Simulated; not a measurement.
**How FeSe$_{2}$ converges under different mixers and occupations**

We look at FeSe$_{2}$: an experimental structure (space group Pnnm), with 6 atoms per cell. Source: COD entry 9012125; the sample's temperature and pressure aren't taken into account, and it need not be the stable phase.

```yaml
crystal:
  lattice:
    - [4.80400, 0.00000, 0.00000]
    - [0.00000, 5.78400, 0.00000]
    - [0.00000, 0.00000, 3.58600]
  atoms:
    - { symbol: Fe, position: [0.00000, 0.00000, 0.00000] }
    - { symbol: Fe, position: [0.50000, 0.50000, 0.50000] }
    - { symbol: Se, position: [0.21340, 0.36900, 0.00000] }
    - { symbol: Se, position: [0.78660, 0.63100, 0.00000] }
    - { symbol: Se, position: [0.71340, 0.13100, 0.50000] }
    - { symbol: Se, position: [0.28660, 0.86900, 0.50000] }
```

Site labels below count the atoms in this order, from 1.

The calculation used a development build ahead of 0.2.0, DFT, PBE, PAW, plane waves, scalar-relativistic.

```json
{"Plane-wave cutoff": "420 eV", "k-point mesh": "5×4×6 (Γ-centred)", "Occupations": "Fermi–Dirac smearing, 0.02 eV", "Spin": "collinear, starting moments Fe1 4.00, Fe2 4.00 μB"}
```

The starting density is a sum of atomic densities. β is the mixing step of the charge; the magnetisation has a step of its own, which the program sets unless it is named.

Gaps of semilocal functionals run low against measured ones. Only one magnetic start was run, with no search, so the state need not be the lowest.

Launched as:
```sh
dft run input.yaml --threads 2 --pin off --max-ram 5120MiB --backend cpu --events-out ev --progress --plain --runs-dir out
```

Machine: 2 threads of Arm Neoverse V2, on a shared host.

One run per row. The search for lower states is off throughout, and rows that name a mixer don't switch to direct minimisation unless they say so. “A, then B” is a new run with the settings A changed by B. Counts include iterations that the program adds to test a close or to solve more bands, and some failed runs stop two short of their limit.

| settings | iteration limit | outcome | wall time (s) | result against the default run |
| --- | --- | --- | --- | --- |
| default SCF settings | default | converged in 20 iterations | 24 | reference |
| Broyden, β 0.5, preconditioner LDOS | 70 | converged in 20 iterations | 24 | the same free energy |
| cutoff 120 eV | 70 | converged in 20 iterations | 5.1 | free energy shifted by +108317 meV/atom, so these numbers say nothing of the material, forces change by up to 6.258 eV/Å, pressure -16.2 GPa against 0.2 |
| linear mixing, β 0.4, Kerker | 70 | not converged after 70 iterations | 100 | cycles |
| linear mixing, β 0.4, Kerker, then preconditioner removed | 70 | not converged after 70 iterations | 130 | cycles |
| linear mixing, β 0.4, Kerker, then β lowered to 0.1 | 70 | not converged after 70 iterations | 44 | slow |
| linear mixing, β 0.4, Kerker, then a switch to direct minimisation allowed after 20 iterations, with a limit of 70 | 70 | converged in 58 iterations | 170 | the same free energy |
| linear mixing, β 0.4, Kerker, then mixing history raised to 8 | 70 | converged in 23 iterations | 25 | the same free energy |
| Methfessel–Paxton smearing, width 0.15 eV | 70 | converged in 19 iterations | 19 | free energy shifted by +0.1 meV/atom, zero-width estimate unchanged, forces change by up to 0.001 eV/Å |
| MSR1 mixing, preconditioner LDOS | 70 | converged in 16 iterations | 18 | the same free energy |
| cutoff 600 eV | default | converged in 19 iterations | 33 | free energy shifted by -1.5 meV/atom |
| linear mixing, β 0.2, no preconditioner | 70 | not converged after 70 iterations | 96 | cycles |
| linear mixing, β 0.2, no preconditioner, then Kerker preconditioner added | 70 | not converged after 70 iterations | 44 | slow |
| linear mixing, β 0.2, no preconditioner, then a switch to direct minimisation allowed after 20 iterations, with a limit of 70 | 70 | converged in 57 iterations | 170 | the same free energy |
| linear mixing, β 0.2, no preconditioner, then β raised to 0.5 | 70 | not converged after 70 iterations | 160 | cycles |
| linear mixing, β 0.2, no preconditioner, then β lowered to 0.05 | 70 | not converged after 70 iterations | 43 | stalls |
| Broyden, β 0.5, history 8, no preconditioner | 70 | converged in 25 iterations | 31 | the same free energy |
| 2 bands beyond the filled ones | 70 | input refused | 0.05 | inconsistent input (scf.n_extra_bands): n_bands = 50 cannot host the net starting moment ∣Σ_I m_I∣ = 8.0000 μB: [...] |
| 2 bands beyond the filled ones, then 12 bands beyond the filled ones | 70 | converged in 21 iterations | 22 | the same free energy |
| Broyden, β 0.3, preconditioner local Kerker | 70 | converged in 26 iterations | 32 | the same free energy |

With the default settings (MSR1 mixing, preconditioner Kerker) the run converges, non-magnetic, a gap of 0.32 eV on the k-mesh. At the default threshold and band count the same state takes 16 iterations at best (“MSR1 mixing, preconditioner LDOS”) and 58 at worst (“linear mixing, β 0.4, Kerker, then a switch to direct minimisation allowed after 20 iterations, with a limit of 70”). 8 of 20 runs gave no result.
